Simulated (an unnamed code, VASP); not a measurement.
**MgF2: VASP beside the unnamed code**

```
Mg F
1.0
     4.67172    0.05754   -0.07399
     0.05754    4.41759   -0.06114
    -0.04828   -0.03990    2.94319
Mg F
2 4
Direct
  0.99626 0.99854 0.00148
  0.50162 0.50088 0.50815
  0.30071 0.30919 0.99264
  0.20080 0.79942 0.49391
  0.69465 0.69205 0.99488
  0.80596 0.19993 0.50894
```

Change from the starting cell: all atoms moved at random, cell strained at random.

Alike in both runs: task single point; functional PBE; k mesh 6 × 6 × 8; occupations gaussian, width 0.02 eV; no spin polarisation.

```csv
,VASP,unnamed code
version,VASP 6.6.1,unnamed code
potentials or method,"VASP PAW PBE potentials, release 64 (Mg, F)","scalar-relativistic, plane waves, PAW"
plane-wave cutoff (eV),520,420
valence electrons in the cell,32,48
```

```csv
,VASP,unnamed code,unnamed code less VASP
gap on the k mesh at the Fermi level (eV),7.56,7.60,+0.039
least direct gap on the mesh (eV),7.56,7.60,+0.039
pressure (GPa),14.0,14.9,+0.86
largest component of the traceless stress (GPa),3.34,3.30,-0.041
rms of the force components (eV/Å),0.355,0.352,-0.0034
```

Atom by atom the forces differ by 0.004 eV/Å (rms over components). The functional is the same, so the differences come from potentials, cutoffs and numerics. The two sets of potentials don't hold the same shells in valence.

Caveats: forces of over 1 eV/Å show positions far from the minimum, so gaps and moduli don't describe the material at rest. A k mesh can miss the band edges.
